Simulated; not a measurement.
## H8NF5, one structure, two calculations

Cell: a Materials Project structure (computed, not necessarily an observed phase), atoms as given.

Space group I4_1/a:1 (No. 88); a = 6.2191, c = 13.1810 Å.

| site | Wyckoff | site symmetry | x | y | z |
| --- | --- | --- | --- | --- | --- |
| H1 | 16f | 1 | 0.0917 | 0.0990 | 0.0446 |
| H9 | 16f | 1 | 0.1401 | 0.1265 | 0.5655 |
| N | 4a | -4.. | 0.0000 | 0.0000 | 0.0000 |
| F19 | 16f | 1 | 0.2363 | 0.2095 | 0.6090 |
| F27 | 4b | -4.. | 0.0000 | 0.0000 | 0.5000 |

One atom of each set is listed; the run and its k-mesh use a cell of 28 atoms with edges of 7.92, 7.92, 7.92 Å.

First run. All values are calculated (DFT, PBE, plane waves and PAW, scalar-relativistic, 420 eV cutoff, Γ-centred 6×6×6 k-points, Fermi–Dirac smearing 0.02 eV), not measured.

| site | V_zz (10²¹ V/m²) | η |
| --- | --- | --- |
| H1 | 3.04 | 0.01 |
| H9 | 2.82 | 0.01 |
| N | -0.089 | 0.00 |
| F19 | 18.91 | 0.10 |
| F27 | 0.41 | 0.00 |

Second run. The same atoms and settings, except that the functional is r2SCAN and the cutoff is 500 eV.

(1) What does the second run give?

Results:

(1) 

```tsv
site	V_zz	η	change of V_zz
H1	2.97	0.01	-0.07
H9	2.68	0.01	-0.14
N	-0.10	0.00	-0.01
F19	19.36	0.09	+0.45
F27	0.40	0.00	-0.01
```

The largest change of V_zz is on F19, from 18.91 to 19.36. In per cent, |V_zz| changes by -5 to -3 on H, +2 on F (all sites that start above 0.5).

The lattice is static: at room temperature ammonium may turn and average the couplings of its hydrogen.
For the first run: The largest force is 0.3 eV/Å, so the atoms aren't at the calculated equilibrium and relaxing them would move these values.

Of two timed runs behind this (inputs of 28 atoms), the shorter took 61 s of wall time and the longer 2.1 min, on one thread of Arm Neoverse V1. Launch command: `dft run input.yaml --threads 1 --pin off --max-ram 2560MiB --backend cpu --events-out ev --progress --plain --runs-dir out`. The hosts were shared with other jobs. The program was a development build.
